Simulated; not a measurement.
**Te2Rh: do energies and stresses tell the same story?**

All numbers below come from DFT PBE+D3(BJ), scalar-relativistic, plane waves, PAW.

Settings: cutoff 420 eV, Γ-centred mesh 12×12×8 on the computed 3-atom cell, Gaussian smearing of 0.10 eV; no spin polarisation.

Relaxed cell: P-3m1, a = 3.916 Å, b = 3.916 Å, c = 5.266 Å, α = 90.00°, β = 90.00°, γ = 120.00°, 3 atoms in the primitive cell. Whether it is the stable form of this composition wasn't checked.

Energies at zero smearing and pressures from the stress tensor, at volumes with shape and atoms relaxed:
```
V (Å³/atom) E − E(first) (meV/atom) P (GPa)
     20.514                     0.00    13.40
     21.213                   -47.93     8.88
     21.912                   -78.07     5.23
     22.612                   -94.10     2.28
     23.311                   -98.95     0.00
     24.010                   -94.97    -1.75
     24.710                   -84.38    -3.02
     25.642                   -63.38    -4.10
```

**Question.** Check P = −dE/dV between neighbouring volumes, and get the bulk modulus from the pressures alone.

**Answer.** With 1 eV/Å³ = 160.2 GPa:
| middle V (Å³/atom) | −ΔE/ΔV (GPa) | mean P (GPa) |
| --- | --- | --- |
| 20.863 | 10.981 | 11.141 |
| 21.563 | 6.905 | 7.054 |
| 22.262 | 3.673 | 3.754 |
| 22.961 | 1.112 | 1.141 |
| 23.661 | -0.914 | -0.874 |
| 24.360 | -2.425 | -2.384 |
| 25.176 | -3.608 | -3.560 |

The two differ by 0.16 GPa at most. The mean of two end pressures misses the average over a step by about ΔV² P″/12, up to 0.07 GPa here; with that taken off 0.09 GPa remains. The stress is the derivative of the free energy, not of the energy at zero smearing, and with free energies 0.03 GPa remains. Around V = 23.311 Å³/atom, the two neighbours give B = −V ΔP/ΔV = 23.311 × 4.03 / 1.399 = 67.2 GPa, against B0 = 65.1 GPa from the Birch–Murnaghan fit of the energies.

Wall times with 3 atoms in the input, where recorded: PBE+D3(BJ) fixed-volume relaxation (7 runs), 49 to 71 s each; PBE+D3(BJ) single point, 62 s; PBE+D3(BJ) cell relaxation, 1.8 min. They ran on one thread of Arm Neoverse V2. Launch command: `dft run input.yaml --threads 1 --pin off --max-ram 2560MiB --backend cpu --events-out ev --progress --plain --runs-dir out`. Each time covers all that its run computed. The hosts were shared, and the program was a development build.
